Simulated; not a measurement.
**Zr$_{2}$Ga (I4/mcm)**

Computed with an electronic-structure code, DFT PBE, scalar-relativistic, plane waves, PAW.

Settings: cutoff 420 eV, Γ-centred mesh 8×8×8 on the computed 6-atom cell, Gaussian smearing of 0.10 eV; no spin polarisation.

The structure is relaxed at this level of theory with its symmetry kept. Whether it is the stable form of this composition wasn't checked.

Space group I4/mcm (No. 140). a = 6.717 Å, b = 6.717 Å, c = 5.447 Å, α = 90.00°, β = 90.00°, γ = 90.00°
| atom | site | symmetry | x | y | z |
| --- | --- | --- | --- | --- | --- |
| Zr | 8h | m.2m | 0.1537 | 0.6537 | 0.0000 |
| Ga | 4a | 422 | 0.0000 | 0.0000 | 0.2500 |

| Property | Result |
| --- | --- |
| Space group | I4/mcm (No. 140) |
| Volume per atom | 20.48 Å³ |
| Formation energy from the elements' standard states (uncorrected) | -0.472 eV/atom |
| Kohn–Sham band gap | none (metal) |
| Density of states at the Fermi level | 5.21 states/eV per cell |
| Löwdin character within 0.5 eV of the Fermi level | Zr 4d 77 %, Ga 4p 13 % |
| Bader charges (e) | Zr (4 in the cell) 0.68, Ga (2 in the cell) -1.36 |

Timing: 3 timed runs behind this (inputs of 2 to 6 atoms) took 11 to 92 s of wall time each, on one thread of Intel Xeon Platinum 8488C (Sapphire Rapids), where recorded. Of these: PBE single point, 92 s. Some hosts were shared, and the program was a development build.
